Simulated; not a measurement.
TlCrTe2 (P-3m1), DFT, PBE, all-electron LAPW, Dirac equation with spin-orbit coupling.

Command: `dft run input.yaml --threads 2 --pin off --max-ram 6144MiB --backend cpu --events-out ev --progress --plain --runs-dir out`

```yaml
crystal:
  lattice:
    - [4.1098329924, 0.0, 0.0]
    - [-2.0549164962, 3.5592197767, 0.0]
    - [0.0, 0.0, 7.94888338]
  atoms:
    - { symbol: Cr, position: [0.0, 0.0, 0.5], spin: 3.1, spin_axis: [1.0, 0.0, 0.0] }
    - { symbol: Tl, position: [0.0, 0.0, 0.0] }
    - { symbol: Te, position: [0.6666666667, 0.3333333333, 0.68330262] }
    - { symbol: Te, position: [0.3333333333, 0.6666666667, 0.31669738] }
magnetization:
  noncollinear: true
  spin_orbit: true
  spin_spiral: { q: [0.375, 0.0, 0.0] }
kpoints:
  mp_grid: { grid: [8, 8, 3], shift: [0.5, 0.0, 0.0] }
scf:
  occupations: { method: fermi_dirac, width: 0.1 }
  max_iter: 60
  lower_state_search: "off"
hamiltonian:
  xc: pbe
  pseudopotentials: { kind: all_electron, lapw: { basis_error: 0.001 } }
output:
  eigenvalues: false
```

Output:

```
Error: magnetization.spin_spiral with magnetization.spin_orbit: true — spin–orbit coupling ties the spin to the crystal's axes, so that no translation beside a turn of the spin leaves the Hamiltonian invariant and a spiral has no cell of its own; drop magnetization.spin_orbit, or run a supercell in which the spiral closes
```

Q: What is wrong with this input?

A: The generalised Bloch theorem holds only without spin–orbit coupling.

Time and hardware: the run behind this (4 atoms in its input) lasted 0.04 s of wall time on 2 threads of Intel Xeon Platinum 8259CL (Skylake/Cascade Lake). The host was shared, and the program was a development build.
